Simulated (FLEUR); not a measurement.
LuAs:

```
Lu As
1.0
     0.00000    2.83819    2.83819
     2.83819    0.00000    2.83819
     2.83819    2.83819    0.00000
Lu As
1 1
Direct
  0.50000 0.50000 0.50000
  0.00000 0.00000 0.00000
```

The cell is a database's computed one.

```yaml
Program: FLEUR MaX-R8.1 (later development tree)
Task: single point
Functional: PBE
Potentials_or_basis: all-electron
Basis: FLAPW
Kmax: 4.54 1/bohr
k_mesh: 8 × 8 × 8
Occupations: fermi-dirac, width 0.05 eV
Spin: no spin polarisation
Gmax: 14.1 1/bohr
Muffin-tin_radii: Lu 2.66, As 2.16 bohr
lmax: Lu 10, As 9
lnonsphr: Lu 10, As 9
Local_orbitals_a_species: Lu 4, As 6
Max_iterations: 60
Mixing_factor: 0.05
Mixer: Anderson
Mixer_history: 15
```

On this cell: largest force zero by symmetry; band gap on the k mesh none (metal or under the smearing width).

The same run follows on a disturbed copy (atoms moved at random, drawn with an rms of 0.05 Å):

```
Lu As
1.0
     0.00000    2.83819    2.83819
     2.83819    0.00000    2.83819
     2.83819    2.83819    0.00000
Lu As
1 1
Cartesian
  2.8381 2.8342 2.8276
  -0.0785 0.0058 -0.0388
```

Task: What changes?

Result: The energy (extrapolated to zero smearing) moves by +9.8 meV/atom; largest force 0.466 eV/Å; band gap on the k mesh none (metal or under the smearing width).

Forces on the atoms (eV/Å):
```
Lu  -0.436  0.053 -0.154
As   0.436 -0.053  0.154
```

Cost: of two timed runs behind this (PBE single point; inputs of 2 atoms), the shorter took 65 s of wall time and the longer 20 min, on one thread of Intel Xeon 6975P-C (Granite Rapids). Launch command: `inpgen -f crystal.txt -profile fastHighL; fleur_MPI`. The hosts were shared, so the times are rough.
